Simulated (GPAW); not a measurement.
VH2, 3 atoms in the cell. Symmetry: Fm-3m, No. 225, cubic system. Conventional cell: a = 4.271 Å, b = 4.271 Å, c = 4.271 Å, α = 90.00°, β = 90.00°, γ = 90.00°. V (site symmetry m-3m) is surrounded by 8 H at 1.85 Å. H (site symmetry -43m) is surrounded by 4 V at 1.85 Å. 

| Property | Result |
| --- | --- |
| Program | GPAW 26.7.0 |
| Task | single point |
| Functional | PBE |
| Potentials or basis | GPAW PAW data sets (gpaw-data 1.2.1) |
| Cutoff | 600 eV |
| Basis | pw |
| k mesh | 11 × 11 × 11 |
| Occupations | fermi-dirac, width 0.05 eV |
| Spin | collinear spin, ferromagnetic start |
| Starting moments | [3.5, 0.0, 0.0] μB |
| Maxiter | 150 |

Potentials or basis: GPAW PAW data sets (gpaw-data 1.2.1), pw.

Launch:

```console
$ OMP_NUM_THREADS=1 python run.py
```

Hardware: 1 thread of Arm Neoverse V1, with other jobs on the host.

Q: How long does it take, and how much memory?

A: Run time: 54 s on 1 thread of Arm Neoverse V1, on a shared host, peak memory 0.18 GiB. Counts: scf iterations 16, plane waves 666, bands 18, k points 56.
